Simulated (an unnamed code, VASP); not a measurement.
## One calculation of BP, two programs

The input INCAR:

```
SYSTEM = BP
PREC = Accurate ; ENCUT = 520
EDIFF = 1E-6 ; ISMEAR = 0
SIGMA = 0.05 ; LREAL = .False.
LASPH = .True. ; NELM = 100
ALGO = Normal ; ISIF = 2
LWAVE = .False. ; LCHARG = .False.
GGA = PE ; NBANDS = 16
```

File KPOINTS:

```
regular mesh
0
Gamma
  12 12 6
  0 0 0
```

File POSCAR:

```
BP
1.0
    3.1883156361      0.0000000000      0.0000000000
   -1.5941578181      2.7611623362      0.0000000000
    0.0000000000      0.0000000000      5.2900735300
B P
2 2
Direct
    0.6666666667      0.3333333333      0.5004073400
    0.3333333333      0.6666666667      0.0004073400
    0.6666666667      0.3333333333      0.9218509823
    0.3333333333      0.6666666667      0.4218509823
```

Input for the unnamed code:

```yaml
crystal:
  lattice:
    - [3.1883156361, 0.0, 0.0]
    - [-1.5941578181, 2.7611623362, 0.0]
    - [0.0, 0.0, 5.29007353]
  atoms:
    - { symbol: B, position: [0.6666666667, 0.3333333333, 0.50040734] }
    - { symbol: B, position: [0.3333333333, 0.6666666667, 0.00040734] }
    - { symbol: P, position: [0.6666666667, 0.3333333333, 0.9218509823] }
    - { symbol: P, position: [0.3333333333, 0.6666666667, 0.4218509823] }
basis:
  ecutwfc: 420
kpoints:
  mp_grid: { grid: [12, 12, 6] }
hamiltonian:
  xc: pbe
scf:
  occupations: { method: gaussian, width: 0.05 }
output:
  forces: true
  stress: true
  eigenvalues: true
```

Change from the starting cell: all P atoms moved +0.250 Å, as atom 3 along Cartesian [0 0 1].

Alike in both runs: task single point; functional PBE; k mesh 12 × 12 × 6; occupations gaussian, width 0.05 eV; no spin polarisation.

```csv
,VASP,unnamed code
version,VASP 6.6.1,unnamed code
potentials or method,"VASP PAW PBE potentials, release 64 (B, P)","scalar-relativistic, plane waves, PAW"
plane-wave cutoff (eV),520,420
valence electrons in the cell,16,16
```

The unnamed code gave:

```
gap on the k mesh at the Fermi level (eV)       : none
pressure (GPa)                                  : 6.1
largest component of the traceless stress (GPa) : 7.40
rms of the force components (eV/Å)              : 1.549
```

Which values does VASP return?

gap on the k mesh at the Fermi level (eV): none; pressure (GPa): 5.8; largest component of the traceless stress (GPa): 7.29; rms of the force components (eV/Å): 1.545.

Atom by atom the forces differ by 0.003 eV/Å (rms over components). A gap of «none» marks a metal or a gap that the smearing closes. With one functional, cell and mesh, what is left measures potentials, basis and numerics.

Caveats: forces of over 1 eV/Å show positions far from the minimum, so gaps and moduli don't describe the material at rest.
